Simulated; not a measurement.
# K2NaAlH6: the band gap up the ladder of functionals

One table from this session's results is given with a row withheld; the runs are named, their logs left out.

The runs shown are made with an electronic-structure code. PAW datasets, plane waves. Spin-unpolarised throughout; all numbers are computed.

## Starting point

The cell was relaxed beforehand with r2SCAN.

The symmetry is Fm-3m (No. 225, cubic); a = 8.043 Å in the conventional setting, 13.01 Å³ an atom. Around K lie 12 H at 2.85 Å; around Na lie 6 H at 2.26 Å; around Al lie 6 H at 1.76 Å; around H lie 1 Al at 1.76 Å and 1 Na at 2.26 Å.

Structure file:

Space group Fm-3m (No. 225). a = 8.043 Å, b = 8.043 Å, c = 8.043 Å, α = 90.00°, β = 90.00°, γ = 90.00°
| atom | site | symmetry | x | y | z |
| --- | --- | --- | --- | --- | --- |
| K | 8c | -43m | 0.2500 | 0.7500 | 0.7500 |
| Na | 4b | m-3m | 0.5000 | 0.0000 | 0.0000 |
| Al | 4a | m-3m | 0.0000 | 0.0000 | 0.0000 |
| H | 24e | 4m.m | 0.5000 | 0.7193 | 0.0000 |

The first run:

Contents of input.yaml:

```yaml
crystal:
  lattice:
    - [0.0, 4.0216101389, 4.0216101389]
    - [4.0216101389, 0.0, 4.0216101389]
    - [4.0216101389, 4.0216101389, 0.0]
  atoms:
    - { symbol: K, position: [0.25, 0.25, 0.25] }
    - { symbol: K, position: [0.75, 0.75, 0.75] }
    - { symbol: Na, position: [0.5, 0.5, 0.5] }
    - { symbol: Al, position: [0.0, 0.0, 0.0] }
    - { symbol: H, position: [0.2192565952, 0.7807434048, 0.2192565952] }
    - { symbol: H, position: [0.2192565952, 0.7807434048, 0.7807434048] }
    - { symbol: H, position: [0.7807434048, 0.2192565952, 0.7807434048] }
    - { symbol: H, position: [0.7807434048, 0.2192565952, 0.2192565952] }
    - { symbol: H, position: [0.7807434048, 0.7807434048, 0.2192565952] }
    - { symbol: H, position: [0.2192565952, 0.2192565952, 0.7807434048] }
kpoints:
  mp_grid: { grid: [6, 6, 6] }
  band_path:
    path:
      - [[0.0, 0.0, 0.0], [0.5, -4.177134055985e-35, 0.5], [0.625, 0.25, 0.625]]
      - [[0.375, 0.375, 0.75], [0.0, 0.0, 0.0], [0.5, 0.5, 0.5], [0.5, 0.25, 0.75], [0.5, -4.177134055985e-35, 0.5]]
    npoints: 10
hamiltonian:
  xc: pbe
scf:
  occupations: { method: fermi_dirac, width: 0.02 }
  n_extra_bands: 6
output:
  forces: true
  stress: true
  eigenvalues: true
```

The run is started by

```
$ dft run input.yaml --threads 4 --pin off --max-ram 7372MiB --backend cpu --events-out ev --progress --plain --runs-dir out
```

Among the steps run: PBE band path; r2SCAN; HSE06; PBE0 at the same geometry; LDA at the same geometry; DDH-PBE0 at the same geometry; Single point with r2SCANh.

One of the session's tables, all rows but one given; the rest of the session is left out.

```
   level  gap (eV)
     PBE      2.45
  r2SCAN      3.05
   HSE06      3.49
    PBE0         ?
     LDA      2.01
DDH-PBE0      4.64
 r2SCANh      3.66
```

**Question.** Estimate the row for PBE0.

The run gave: gap (eV): 4.21. In the column «gap (eV)» it lies between r2SCANh (3.66) and DDH-PBE0 (4.64).

Meshes: PBE 6×6×6, r2SCAN 6×6×6, HSE06 4×4×4, PBE0 4×4×4, LDA 6×6×6, DDH-PBE0 4×4×4, r2SCANh 4×4×4

In words: The gap runs from 2.01 eV (LDA) to 4.64 eV (DDH-PBE0). Against HSE06, PBE is short by 1.04 eV, at 70 % of it, and r2SCAN 87 %. PBE0 lies 0.71 eV above HSE06, which differs from it by screening the long-range exchange.

Caveats from the session: Warnings in the runs' records: stress scf threshold loose, stress exchange threshold loose.

Time and hardware: 7 timed runs behind this (inputs of 10 atoms) took 1.4 to 61 s of wall time each (median 42 s), on 4 threads of Intel Xeon Platinum 8175M (Skylake/Cascade Lake). Of these: LDA single point, 1.4 s; PBE band structure, 2.2 s; r2SCAN single point, 3.5 s; PBE0 single point, 42 s; HSE06 single point, 42 s; r2SCANh single point, 61 s. Each time covers all that its run computed. The hosts were shared with other jobs. The program was a development build.
